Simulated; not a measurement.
InRh:

```
In Rh
1.0
     3.19600    0.00000    0.00000
     0.00000    3.19600    0.00000
     0.00000    0.00000    3.19600
In Rh
1 1
Cartesian
  1.5980 1.5980 1.5980
  0.0000 0.0000 0.0000
```

A run of the program on this cell left the log below. Logs are shortened: lines on timing, memory, paths and dates and some standing lists are left out, and cuts for length are marked.

```text
Warning: RAYON_NUM_THREADS=2 ignored (pool sized by the plan → 2); use --threads N
Engine: dft, x86_64-unknown-linux-gnu
Pseudopotentials: kind: paw
Pseudopotential: In, paw, valence charge 13, recommended cutoff 420 eV (normal), In.paw
Pseudopotential: Rh, paw, valence charge 17, recommended cutoff 420 eV (normal), Rh.paw
Functional definition: PBE
  parameter kappa = 0.804
  parameter beta = 0.06672455060314922
  exchange = pbe_x(kappa = kappa, mu = beta*pi^2/3)
  correlation = pbe_c(beta = beta)
Crystal: 2 atoms, lattice volume = 32.645 Å³
Basis set: ecut = 420 eV, 619 PW (Γ), exchange–correlation on 48×48×48 points (8 copies of the dense FFT grid, shifted against one another)
Bands: 19, of which v1, the nominal top of the filled ones, is band 15 counted from 1 (14 counted from 0)
Symmetry: 48 space group operations
Space group: Pm-3m (ITA 221), of the structure as read, at distance tolerance 3.2e-5 Å
k-points: 35 of 512
Non-local potential: In, projectors of the file, l = 0: 2, l = 1: 2, l = 2: 2, l = 3: 2
Non-local potential: Rh, projectors of the file, l = 0: 3, l = 1: 2, l = 2: 2, l = 3: 1
PAW form: soft (Blöchl's): semilocal exchange-correlation on the pseudo side does not see the compensation charge
PAW one-centre angular grid: In, 590 points (default); XC on 64 Gauss nodes
PAW one-centre angular grid: Rh, 590 points (default); XC on 64 Gauss nodes
Initial density: superposition of atomic densities (neutral atoms: chi_scale 0, normalization atom), corrected by the library's trained network
Initial wavefunctions: pseudopotential atomic-orbital guess
Functional: x = pbe(κ = 0.804, μ = 0.2195149727645171), c = pbe(β = 0.06672455060314922)
SCF iter   1: F=—  HF=-12001.512431 eV  |F-HF|=—  |Δ(HF+E_count)|=         —  Δρ=1.44e-3  dr2=4.24e-4  ethr=1.77e-3  ⟨swp⟩=5.8  Hψ=2924  notcnv=0
preconditioner: auto → none  [metal: Δε(μ)=0.048 eV  Ē_g=13.746 eV  σ=0.050 eV  W_gap=0.24  n_scr=6 (ndim 8)  ℏωp=30.5 eV  f_vac=0.000  D(μ)=1.39/eV (n_scr^D=6)  sad-step TF]
SCF iter   2: F=—  HF=-12001.513090 eV  |F-HF|=—  |Δ(HF+E_count)|=   6.60e-4  Δρ=8.42e-4  dr2=1.83e-4  ethr=1.41e-6  ⟨swp⟩=3.0  Hψ=1622  notcnv=0
SCF iter   3: F=—  HF=-12001.513161 eV  |F-HF|=—  |Δ(HF+E_count)|=   7.04e-5  Δρ=1.82e-4  dr2=8.22e-6  ethr=6.09e-7  ⟨swp⟩=2.0  Hψ=1018  notcnv=0
SCF iter   4: F=—  HF=-12001.513150 eV  |F-HF|=—  |Δ(HF+E_count)|=   1.08e-5  Δρ=3.63e-5  dr2=1.84e-7  ethr=2.74e-8  ⟨swp⟩=2.0  Hψ=925  notcnv=0
iter 5 did not close the SCF: its close was put off for the readings that it lacked (scf_convergence_deferred on its scf_iter line)
[... 61 lines left out ...]
Internal energy: -12001.523884 eV  (E = F + TS)
E sigma→0 (E₀):  -12001.529276 eV
Entropy (-TS):   -0.010785 eV (-5.392 meV/atom)
Fermi energy:    17.661496 eV
--- Per-component energies (eV) ---
  E_band       = -88.206894
  E_kinetic    = 822.089256
  E_local      = -2665.694747  (includes V_loc(G=0)·N_el)
  E_nonlocal   = 725.292746
  E_hartree    = 994.621546
  E_xc         = -438.030907
  E_vxc        = -379.167708  (∫ρ·V_xc dr)
  E_paw        = -7745.321789  (= ΣΔE_a)
  E_vpaw       = -579.970442  (= ΣTr[D̂ρ^β])
  E_aug_tail   = 0.000911  (compensation charges beyond the density's cutoff)
  E_ewald      = -3694.480899
  E_smearing   = -0.010785  (= −TS)
  E_closure    = -0.000000  (closes the sum)
  Σ components = -12001.534669   (vs F -12001.534669, Δ=0.00e0)
--- Forces (eV/Å), atoms counted from 1 ---
  atom   1  In    -0.00000000    -0.00000000    -0.00000000
  atom   2  Rh     0.00000000    -0.00000000     0.00000000
  max |Σ_I F_I| component: 7.03e-30 eV/Å
--- Stress (GPa, compression-positive) ---
        1.974869       0.000000       0.000000
        0.000000       1.974869       0.000000
        0.000000       0.000000       1.974869
  P = ⅓ Tr σ = 1.9749 GPa (19.749 kbar)
--- Band table (eV; the first three rows and the last of 35) ---
  k-point 0: bands = ["-60.4692", "-28.3894", "-28.3894", "-28.3894", "2.6958", "2.6958", "3.1629", "3.1629", "3.1629", "7.4046", "14.3763", "14.3763", "16.4535", "16.4535", "16.4535", "22.1945", "22.1945", "22.1945", "28.2892"]
  k-point 1: bands = ["-60.4687", "-28.3983", "-28.3888", "-28.3888", "2.7063", "2.7550", "3.1461", "3.1461", "3.1686", "7.6662", "14.3779", "14.4008", "16.1967", "16.1967", "16.4387", "20.8205", "22.7721", "22.7721", "28.6176"]
  k-point 2: bands = ["-60.4675", "-28.4199", "-28.3873", "-28.3873", "2.7317", "2.8973", "3.1058", "3.1058", "3.1823", "8.4433", "14.2072", "14.3816", "15.6861", "15.6861", "16.4027", "18.7947", "24.2431", "24.2431", "28.3828"]
  k-point 34: bands = ["-60.4595", "-28.4383", "-28.4383", "-28.4383", "2.8659", "2.8659", "2.8659", "3.4098", "3.4098", "13.0265", "13.0265", "13.0265", "17.1979", "17.1979", "17.8471", "21.8838", "21.8838", "21.8838", "23.1933"]
--- Relaxed structure (4 steps of the walk, 3 accepted, 1 SCFs on fresh bases) ---
  F+E_penalty+E_count = -12001.53466863 eV   max|allowed force component| = 3.846e-30 eV/Å   (the final SCF, on the basis selected at the relaxed cell)
  cell:  # Å, volume = 33.4860 Å³
    - [3.223202486892022, -2.5679065925163143e-34, -1.925929944387236e-34]
    - [-3.8518598887744713e-34, 3.223202486892022, -1.2839532962581572e-34]
    - [1.925929944387236e-34, -1.2839532962581572e-34, 3.223202486892022]
  atoms:
    - { symbol: In, position: [0.5, 0.5, 0.5] }
    - { symbol: Rh, position: [1.4386766539630178e-46, -1.1988972116358483e-47, -5.709034341123088e-48] }
```

**Question.** What input gives this log?

**Answer.** Relaxation of cell and atoms with PBE, no spin polarisation. The files as run (others can give the same):

input.yaml
```yaml
crystal:
  lattice:
    - [3.196, 0.0, 0.0]
    - [0.0, 3.196, 0.0]
    - [0.0, 0.0, 3.196]
  atoms:
    - { symbol: In, position: [0.5, 0.5, 0.5] }
    - { symbol: Rh, position: [0.0, 0.0, 0.0] }
hamiltonian:
  xc: pbe
  pseudopotentials: { kind: paw }
kpoints:
  mp_grid: { grid: [8, 8, 8] }
scf:
  occupations: { method: fermi_dirac, width: 0.05 }
output:
  forces: true
  stress: true
  eigenvalues: true
relax:
  f_tol: 0.01
  max_steps: 40
  cell: { stress_tol: 0.05, p_target: 2.0 }
```

Potentials or basis: built-in PAW.
Run with:
```bash
$ dft run input.yaml --threads 2 --pin off --max-ram 5632MiB --backend cpu --events-out ev --progress --plain --runs-dir out
```

Caveat: the plane-wave basis is chosen anew once the cell has moved, so the energies of steps on either side of that aren't comparable.

A run of the PBE cell relaxation behind this (2 atoms in its input) took 3.8 s on 2 threads of Arm Neoverse V2, with a peak memory of 0.31 GiB. The host was shared, and the program was a development build.
